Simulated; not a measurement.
AlCu: equilibrium cell

Method: plane-wave DFT with PAW (420 eV, 500 eV for r²SCAN). Each run relaxes cell and atoms to zero pressure from this start:

```
Al Cu
1.0
     6.03267   -2.05250    0.00000
     6.03267    2.05250    0.00000
    -3.96050    0.00000    5.66604
Al Cu
5 5
Direct
  0.50000 0.50000 0.50000
  0.15500 0.15500 0.85300
  0.84500 0.84500 0.14700
  0.38200 0.38200 0.77700
  0.61800 0.61800 0.22300
  0.00000 0.00000 0.00000
  0.25600 0.25600 0.27200
  0.74400 0.74400 0.72800
  0.10900 0.10900 0.44600
  0.89100 0.89100 0.55400
```

```json
{"Γ-centred k-mesh": "10×10×10", "occupation rule": "Gaussian smearing, 0.1 eV", "spin treatment": "unpolarised"}
```

Lengths are those of the conventional cell, space group C2/m.

Q: Order by relaxed volume, smallest first.
A. PBE
B. LDA
C. PBEsol

A: B (13.18 Å³/atom), C (13.60 Å³/atom), A (14.10 Å³/atom).

```json
{"functional": "LDA", "a (Å)": "11.835", "b (Å)": "4.014", "c (Å)": "6.758", "β (°)": "124.82", "volume (Å³/atom)": "13.18", "gap on mesh (eV)": "metal"}
{"functional": "PBEsol", "a (Å)": "11.952", "b (Å)": "4.059", "c (Å)": "6.826", "β (°)": "124.75", "volume (Å³/atom)": "13.60", "gap on mesh (eV)": "metal"}
{"functional": "PBE", "a (Å)": "12.097", "b (Å)": "4.103", "c (Å)": "6.919", "β (°)": "124.79", "volume (Å³/atom)": "14.10", "gap on mesh (eV)": "metal"}
```

1 further run of this set didn't finish or converge.

Cost: 3 runs of about 48 core-minutes in all, on Intel Xeon Platinum 8259CL (Skylake/Cascade Lake) (shared hosts).